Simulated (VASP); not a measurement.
Na2S, 3 atoms in the cell. It takes space group I4/mmm (No. 139, tetragonal). The conventional cell has a = 4.661 Å, b = 4.661 Å, c = 6.395 Å, α = 90.00°, β = 90.00°, γ = 90.00°. Na (site symmetry -4m2) has 4 S at 2.83 Å and 2 Na at 3.20 Å as nearest neighbours. S (site symmetry 4/mmm) is surrounded by 8 Na at 2.83 Å.  The cell isn't the ideal one: z stretched by -2 % at fixed volume.

| Item | Value |
| --- | --- |
| Program | VASP 6.6.1 |
| Task | single point |
| Functional | PBE |
| Potentials or basis | VASP PAW PBE potentials, release 64 (Na_pv, S) |
| Cutoff | 520 eV |
| k mesh | 8 × 8 × 8 |
| Occupations | fermi-dirac, width 0.02 eV |
| Spin | no spin polarisation |
| Dipole correction | no |
| Further INCAR settings | ALGO = Normal; EDIFF = 1e-06; NBANDS = 17 |

Potentials or basis: VASP PAW PBE potentials, release 64 (Na_pv, S).

Command:

```bash
$ cat potpaw_PBE.64/Na_pv/POTCAR potpaw_PBE.64/S/POTCAR > POTCAR
$ mpirun -np 1 vasp_std > vasp.out
```

Hardware: 1 thread of Intel(R) Xeon(R) Platinum 8259CL CPU @ 2.50GHz (Skylake/Cascade Lake), on a shared host.

Problem. How long does it take, and how much memory?

Solution. Run time: 61 s on 1 thread of Intel(R) Xeon(R) Platinum 8259CL CPU @ 2.50GHz (Skylake/Cascade Lake) (shared host), peak memory 0.22 GiB. Counts: scf iterations 18, k points 59.
